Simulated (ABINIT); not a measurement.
Runs of ABINIT 10.8.3 (patched build) on SiO2. It takes space group P4_2/mnm (No. 136, tetragonal). The conventional cell has a = 4.233 Å, b = 4.233 Å, c = 2.693 Å, α = 90.00°, β = 90.00°, γ = 90.00°. Si (site symmetry mmm) is surrounded by 6 O at 1.78 to 1.84 Å. O (site symmetry m2m) is surrounded by 3 Si at 1.78 to 1.84 Å. The cell comes from a database or a generator and needn't be the stable form of this composition.

| task | level | potentials or basis | cell | k mesh | cutoff (eV) | cell freedom (optcell) | cutoff smearing ecutsm (Ha) | optimiser (ionmov) | force stop (Ha/bohr) | fine-grid cutoff | gap on the mesh (eV) | pressure (GPa) | relaxed volume (Å³/atom) | largest force (eV/Å) |
| --- | --- | --- | --- | --- | --- | --- | --- | --- | --- | --- | --- | --- | --- | --- |
| relaxation of cell and atoms | PBEsol | JTH PAW PBE v2.0 | relaxed | 5 × 5 × 8 | 626 | 2 | 0.5 | 2 | 0.0002 | 1224.51 eV | (a) | 0.0 | 7.80 | - |
| band structure | LDA | JTH PAW LDA v2.0 | as given | 6 × 6 × 10 | 626 | - | - | - | - | 1224.51 eV | 4.95 | -15.8 | - | 0.18 |
| band structure | r2SCAN | JTH PAW PBE v2.0 | as given | 6 × 6 × 10 | 762 | - | - | - | - | 1360.57 eV | 5.94 | - | - | 0.16 |
| relaxation of cell and atoms | LDA | JTH PAW LDA v2.0 | relaxed | 6 × 6 × 10 | 626 | 2 | 0.5 | 22 | 0.0001 | 1224.51 eV | 5.85 | 0.0 | 7.62 | - |
| band structure | PBEsol | JTH PAW PBE v2.0 | as given | 6 × 6 × 10 | 626 | - | - | - | - | 1224.51 eV | 4.95 | -8.8 | - | 0.09 |
| single point | PBE | JTH PAW PBE v2.0 | as given | 6 × 6 × 10 | 626 | - | - | - | - | 1224.51 eV | (b) | -2.4 | - | 0.07 |
| relaxation of cell and atoms | LDA | JTH PAW LDA v2.0 | relaxed | 6 × 6 × 10 | 626 | 2 | 0.5 | 22 | 0.0002 | 1224.51 eV | 5.85 | 0.0 | 7.62 | 0.01 |

Alike in all rows: no spin polarisation; smearing fermi-dirac 0.05 eV.

Fill in the values left out.

(a) 5.44; (b) 4.99.

Caveats: the PAW data sets were made with another functional, which shifts forces and pressure a little (some runs); an odd mesh through Γ misses points on the zone boundary, where band edges often lie (some runs).

Not every run made on this cell is shown here.

Wall time of the runs with 6 atoms in the input: PBE single point, 82 s; LDA band structure, 1.9 min; PBEsol band structure, 2.1 min; PBEsol cell relaxation, 3.9 min; LDA cell relaxation (2 runs), 3.1 to 7.7 min each; r2SCAN band structure, 8.7 min. They ran on one thread of various AMD EPYC and Arm Neoverse processors. Launch command of the longest: `abinit run.abi > log 2>&1`. The times give a sense of scale, and aren't a controlled comparison. The hosts were shared with other jobs, which can slow a run.
